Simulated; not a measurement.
# HgO (P3_221): comparison of functionals at one structure from a Python script

How far apart do the functionals lie for HgO (P3_221) at one structure? The task is a comparison of functionals at one structure, for HgO (P3_221).

Computed with the Python package of the program. The levels of theory stand in the script.

## (1) The structure

It takes space group P3_221 (No. 154, trigonal). The conventional cell has a = 3.747 Å, b = 3.747 Å, c = 8.899 Å, α = 90.00°, β = 90.00°, γ = 120.00°. Hg (site symmetry 2) is surrounded by 2 O at 2.07 Å. O (site symmetry 2) has 2 Hg at 2.07 Å as nearest neighbours.

The script reads hgo.xyz:

```xyz
6
Lattice="3.74730583 0.0 0.0 -1.87365292 3.24526205 0.0 0.0 0.0 8.899035" Properties=species:S:1:pos:R:3 pbc="T T T"
Hg    1.43395717    2.48368667    0.00000000
Hg    0.87939150    0.00000000    5.93269003
Hg   -0.43969575    0.76157538    2.96634497
O     0.83363502    1.44389822    4.44951750
O     2.08003579    0.00000000    1.48317253
O    -1.04001789    1.80136383    7.41586247
```

## (2) The code

Contents of hgo_xc.py:

```python
# -*- coding: utf-8 -*-
"""One structure of HgO under several functionals."""

import warnings

import dft as az

warnings.simplefilter("ignore", az.DeckWarning)

crystal = az.Crystal.from_extxyz("hgo.xyz")

calculation = crystal.calculation()
calculation = calculation.pseudopotentials("paw").kpoints(6, 6, 2)
calculation = calculation.occupations(az.OccupationsMethod.FERMI_DIRAC, width=10 * az.meV)
calculation = calculation.stress()

rows = []
for value in ["lda", "blyp", "pbesol"]:
    data = calculation.functional(value).run(threads=1, pin="off").report
    rows.append((value, data["free_energy_ev"] / len(data["lattice"]["sites"]), data["n_iterations"], sum(data["stress_gpa"][i][i] for i in range(3)) / 3, data["n_kpoints"]))

print("  functional   F/atom (eV)    iterations       P (GPa)      k-points")
for row in rows:
    print(f"{str(row[0]):>12s}  {row[1]:12.5f}  {row[2]:12d}  {row[3]:12.3f}  {row[4]:12d}")
```

## (3) The input behind the calls

The engine receives this input (first run):

```yaml
crystal:
  lattice:
    - [3.74730583, 0.0, 0.0]
    - [-1.87365292, 3.24526205, 0.0]
    - [0.0, 0.0, 8.899035]
  atoms:
    - { symbol: Hg, position: [0.765327002657968, 0.7653270003265221, 0.0] }
    - { symbol: Hg, position: [0.23467299972150923, 0.0, 0.6666666700378188] }
    - { symbol: Hg, position: [2.891065915064272e-10, 0.23467299967347785, 0.33333332996218135] }
    - { symbol: O, position: [0.44492500010835934, 0.4449250007406952, 0.5] }
    - { symbol: O, position: [0.5550750017112962, 0.0, 0.1666666700378187] }
    - { symbol: O, position: [8.489284395854818e-10, 0.5550749992593048, 0.8333333299621813] }
kpoints:
  mp_grid:
    grid: [6, 6, 2]
hamiltonian:
  xc: lda
  pseudopotentials:
    kind: paw
scf:
  occupations:
    method: fermi_dirac
    width: 0.01
output:
  stress: true
```

## (4) Launch

Run with:

```sh
$ python hgo_xc.py
```

Standard output:

```text
  functional   F/atom (eV)    iterations       P (GPa)      k-points
         lda   -7037.83211             7        -9.737            14
        blyp   -7204.18356             6         2.408            14
      pbesol   -7113.48082             7        -6.183            14
```

Run time: 11 s. Hardware: 1 thread of Arm Neoverse V2, shared host; peak memory 0.39 GiB.

## (5) What changed from run to run

The engine's inputs for the other runs:

Run 2, against run 1:

```diff
@@ -17 +17 @@
-  xc: lda
+  xc: blyp
```

Run 3, against run 1:

```diff
@@ -17 +17 @@
-  xc: lda
+  xc: pbesol
```

## (6) The engine's runs

From the records of these 3 runs:

| run | functional | energy (eV/atom) | pressure (GPa) | SCF cycles | CPU time (s) |
| --- | --- | --- | --- | --- | --- |
| 1 | lda | -7037.8321 | -9.74 | 7 | 3.5 |
| 2 | blyp | -7204.1836 | 2.41 | 6 | 3.6 |
| 3 | pbesol | -7113.4808 | -6.18 | 7 | 3.6 |

Totals hang on method, basis and potentials, so only like runs compare.

## (7) What came out

| quantity | value |
| --- | --- |
| runs compared | 3 |
| pressure at this cell | -9.7 (lda) to 2.4 GPa (blyp) |

**Reading.** From lowest to highest: LDA (-9.7 GPa), PBEsol (-6.2 GPa) and BLYP (2.4 GPa). At a fixed cell a lower pressure usually means a smaller equilibrium volume, so LDA prefers the smallest cell and BLYP the largest. Pressure is positive in compression. Spin-orbit coupling, which matters for elements this heavy, is left out. The structure comes from a database of computed cells and needn't be a stable or known phase. Total energies of different functionals can't be compared; pressures, moments and gaps at this one structure can.
